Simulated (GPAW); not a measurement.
The system is SnTe.

```
Te Sn
1.0
     0.00000    3.61115    3.61115
     3.61115    0.00000    3.61115
     3.61115    3.61115    0.00000
Te Sn
1 1
Direct
  0.25000 0.25000 0.25000
  0.00000 0.00000 0.00000
```

Measurements of this composition are mostly on another form, of space group No. 225.

Base run:

| Item | Value |
| --- | --- |
| Program | GPAW 26.7.0 |
| Functional | PBE0 |
| Potentials or basis | GPAW PAW data sets (gpaw-data 1.2.1) |
| Cutoff | 450 eV |
| Basis | pw |
| k mesh | 4 × 4 × 4 |
| Occupations | fermi-dirac, width 0.05 eV |
| Spin | no spin polarisation |

Its results: band gap on the k mesh 0.96 eV, indirect (least direct gap 1.77 eV).

The run is repeated on the same cell with these changes: functional from PBE0 to r2SCAN; cutoff from 450 eV to 600 eV; k mesh from 4 × 4 × 4 to 7 × 7 × 7. What comes out?

Band gap on the k mesh 0.40 eV, indirect (least direct gap 0.92 eV).

Several settings changed at once, so the effect can't be laid on one alone.

Caveats: spin-orbit coupling is left out, which moves the levels of the heavy elements; exact exchange converges slowly with the k mesh, and this mesh is small (some runs); the mesh misses the band edges, which the band path finds closer together (some runs).

Wall times with 2 atoms in the input: r2SCAN band structure, 6.3 min on one thread of Arm Neoverse V2; PBE0 single point, 22 min on 4 MPI ranks of AMD EPYC 7R43 (Zen 3). This isn't a like-for-like benchmark. The hosts were shared, so the times are rough.
